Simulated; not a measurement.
TiSi: the effect of functional

The system is TiSi.

```
Ti Si
1.0
     1.79163   -2.08900    0.00000
     1.79163    2.08900    0.00000
     0.00000    0.00000    3.75252
Ti Si
1 1
Direct
  0.50000 0.50000 0.00000
  0.00000 0.00000 0.50000
```

The cell comes from a database or a generator and needn't be the stable form of this composition.

The cell isn't the ideal one: volume scaled by 0.96.

Alike in all runs:

| Item | Value |
| --- | --- |
| Program | unnamed code |
| Task | single point |
| Potentials or basis | all-electron LAPW, scalar-relativistic |
| Basis error allowed | 0.001 eV/atom |
| k mesh | 10 × 10 × 7 |
| Occupations | fermi-dirac, width 0.05 eV |
| Spin | no spin polarisation |

Task: One run gave: pressure 4.2 GPa. Which functional did it use?
A. PBEsol
B. r2SCAN
C. LDA

Result: B.

```tsv
functional	cutoff	pressure (GPa)
LDA	246 eV (chosen from the basis error)	-2.4
PBEsol	246 eV (chosen from the basis error)	1.4
r2SCAN	247 eV (chosen from the basis error)	4.2
```

Runs at the PBE level aren't shown here.

Wall times with 2 atoms in the input: LDA single point, 10 s; PBEsol single point, 11 s; r2SCAN single point, 13 s. They ran on one thread of Intel Xeon Platinum 8488C (Sapphire Rapids). The times give a sense of scale, and aren't a controlled comparison. The hosts were shared, so the times are rough. The program was a development build.
